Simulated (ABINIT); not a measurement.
Crystal: BaF2 (Frankdicksonite).

```
Ba F
1.0
     0.00000    3.10005    3.10005
     3.10005    0.00000    3.10005
     3.10005    3.10005    0.00000
Ba F
1 2
Direct
  0.00000 0.00000 0.00000
  0.75000 0.75000 0.75000
  0.25000 0.25000 0.25000
```

Base run:

| Item | Value |
| --- | --- |
| Program | ABINIT 10.8.3 (patched build) |
| Functional | PBEsol |
| Potentials or basis | JTH PAW PBE v2.0 |
| Cutoff | 626 eV |
| k mesh | 6 × 6 × 6 |
| Occupations | fermi-dirac, width 0.05 eV |
| Spin | no spin polarisation |

Its results: band gap on the k mesh 6.66 eV, indirect (least direct gap 6.72 eV); pressure -0.9 GPa.

Problem. The run is repeated on the same cell with these changes: k mesh from 6 × 6 × 6 to 3 × 3 × 3. What comes out?

Solution. Band gap on the k mesh 6.72 eV, indirect (least direct gap 6.72 eV); pressure -0.9 GPa.

Caveats: some runs use coarse meshes; this set's barium file shifts pressures by 1.5 GPa and gaps by 0.1 eV against other sets; the PAW data sets were made with another functional, which shifts forces and pressure a little; spin-orbit coupling is left out, which moves the levels of the heavy elements.

A k mesh can miss the band edges.

Timing: of two timed runs behind this (PBEsol single point; inputs of 3 atoms), the shorter took 15 s of wall time and the longer 25 s, on one thread of Arm Neoverse V1. Launch command: `abinit run.abi > log 2>&1`. The hosts were shared, so the times are rough.
